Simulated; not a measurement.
HfCl4 on the (111) surface of HfO2, space group Fm-3m (No. 225) (top face towards +c; held atoms: 1, 2, 3, 4, 5, 6, 7, 8, 9, 10, 11, 12, 13, 14, 15, 16), one molecule per 44.6 Å². Starting structure (random tilt, lowest atom Cl over a bridge O-O site; the molecule's atoms stand last):

```
CELL_PARAMETERS angstrom
7.17414 0.00000 0.00000
-3.58707 6.21299 0.00000
0.00000 0.00000 28.62328
ATOMIC_POSITIONS crystal
O 0.50000 0.50000 0.27949
O 0.50000 0.00000 0.27949
O 0.00000 0.50000 0.27949
O 0.00000 0.00000 0.27949
Hf 0.33333 0.16667 0.30507
Hf 0.33333 0.66667 0.30507
Hf 0.83333 0.16667 0.30507
Hf 0.83333 0.66667 0.30507
O 0.66667 0.33333 0.33065
O 0.66667 0.83333 0.33065
O 0.16667 0.33333 0.33065
O 0.16667 0.83333 0.33065
O 0.83333 0.66667 0.38182
O 0.83333 0.16667 0.38182
O 0.33333 0.66667 0.38182
O 0.33333 0.16667 0.38182
Hf 0.66667 0.33333 0.40715
Hf 0.66667 0.83333 0.40715
Hf 0.16667 0.33333 0.40715
Hf 0.16667 0.83333 0.40715
O 0.00000 0.50000 0.43314
O 0.00000 0.00000 0.43314
O 0.50000 0.50000 0.43314
O 0.50000 0.00000 0.43314
O 0.16667 0.83333 0.48250
O 0.16667 0.33333 0.48250
O 0.66667 0.83333 0.48250
O 0.66667 0.33333 0.48250
Hf 0.00000 0.50000 0.50822
Hf 0.00000 0.00000 0.50822
Hf 0.50000 0.50000 0.50822
Hf 0.50000 0.00000 0.50822
O 0.33333 0.66667 0.53603
O 0.33333 0.16667 0.53603
O 0.83333 0.66667 0.53603
O 0.83333 0.16667 0.53603
Hf 0.05782 0.18272 0.69762
Cl 0.05236 0.49326 0.71769
Cl 0.74361 0.88405 0.72330
Cl 0.35195 0.18687 0.73242
Cl 0.08333 0.16667 0.61708
```

The calculation used DFT PBE+D3(BJ), scalar-relativistic, plane waves, PAW. Settings: cutoff 420 eV, Γ-centred mesh 3×3×1 on the computed 41-atom cell, Gaussian smearing of 0.05 eV; no spin polarisation. The cell repeats along c with a dipole correction in the vacuum.

E_ads is per molecule, from the clean relaxed slab and the free relaxed molecule; negative means bound; no zero-point or thermal terms, forces under 0.04 eV/Å, and the free molecule is spin-polarised where open-shell. Heights count from the highest slab atom.

**Question.** What does it relax to?

**Answer.** E_ads = -0.39 eV; the molecule stays whole. Final structure after 7 steps:

```yaml
crystal:
  lattice:
    - [7.17414, 0.00000, 0.00000]
    - [-3.58707, 6.21299, 0.00000]
    - [0.00000, 0.00000, 28.62328]
  atoms:
    - { symbol: O, position: [0.50000, 0.50000, 0.27949] }
    - { symbol: O, position: [0.50000, 0.00000, 0.27949] }
    - { symbol: O, position: [0.00000, 0.50000, 0.27949] }
    - { symbol: O, position: [0.00000, 0.00000, 0.27949] }
    - { symbol: Hf, position: [0.33333, 0.16667, 0.30507] }
    - { symbol: Hf, position: [0.33333, 0.66667, 0.30507] }
    - { symbol: Hf, position: [0.83333, 0.16667, 0.30507] }
    - { symbol: Hf, position: [0.83333, 0.66667, 0.30507] }
    - { symbol: O, position: [0.66667, 0.33333, 0.33065] }
    - { symbol: O, position: [0.66667, 0.83333, 0.33065] }
    - { symbol: O, position: [0.16667, 0.33333, 0.33065] }
    - { symbol: O, position: [0.16667, 0.83333, 0.33065] }
    - { symbol: O, position: [0.83333, 0.66667, 0.38182] }
    - { symbol: O, position: [0.83333, 0.16667, 0.38182] }
    - { symbol: O, position: [0.33333, 0.66667, 0.38182] }
    - { symbol: O, position: [0.33333, 0.16667, 0.38182] }
    - { symbol: Hf, position: [0.66668, 0.33328, 0.40712] }
    - { symbol: Hf, position: [0.66655, 0.83338, 0.40710] }
    - { symbol: Hf, position: [0.16667, 0.33330, 0.40727] }
    - { symbol: Hf, position: [0.16684, 0.83336, 0.40714] }
    - { symbol: O, position: [0.00116, 0.49950, 0.43298] }
    - { symbol: O, position: [0.00075, 0.00123, 0.43304] }
    - { symbol: O, position: [0.49838, 0.49933, 0.43307] }
    - { symbol: O, position: [0.49983, 0.99988, 0.43351] }
    - { symbol: O, position: [0.16323, 0.83150, 0.48241] }
    - { symbol: O, position: [0.16614, 0.33286, 0.48319] }
    - { symbol: O, position: [0.66866, 0.83205, 0.48230] }
    - { symbol: O, position: [0.66900, 0.33689, 0.48217] }
    - { symbol: Hf, position: [0.99964, 0.50024, 0.50810] }
    - { symbol: Hf, position: [0.99885, 0.99811, 0.50809] }
    - { symbol: Hf, position: [0.50096, 0.50043, 0.50812] }
    - { symbol: Hf, position: [0.50042, 0.00056, 0.50854] }
    - { symbol: O, position: [0.33515, 0.66943, 0.53591] }
    - { symbol: O, position: [0.33662, 0.16571, 0.53545] }
    - { symbol: O, position: [0.83297, 0.66651, 0.53675] }
    - { symbol: O, position: [0.82927, 0.16520, 0.53576] }
    - { symbol: Hf, position: [0.05285, 0.18437, 0.71343] }
    - { symbol: Cl, position: [0.02651, 0.48618, 0.73004] }
    - { symbol: Cl, position: [0.73771, 0.87537, 0.73385] }
    - { symbol: Cl, position: [0.33882, 0.19851, 0.75395] }
    - { symbol: Cl, position: [0.11058, 0.17752, 0.63421] }
```

Each end is the local minimum that its start leads to.

The reference crystal is the fluorite-type form of HfO2, which isn't its usual structure.

Wall times, where recorded: PBE+D3(BJ) cell relaxation (3 atoms), 2.6 s on 4 threads; PBE+D3(BJ) single point (3 runs, 5 to 41 atoms), 2.8 to 49 s each on 8 threads; PBE+D3(BJ) relaxation (3 runs, 36 to 41 atoms), 53 s to 29 min each on 8 threads. They ran on Arm Neoverse V2 or Intel Xeon Platinum 8488C (Sapphire Rapids). Launch command of the longest: `dft run input.yaml --threads 8 --pin off --max-ram 20480MiB --backend cpu --events-out ev --progress --plain --runs-dir out`. The times give a sense of scale, and aren't a controlled comparison. The hosts were shared, so the times are rough. The program was a development build.
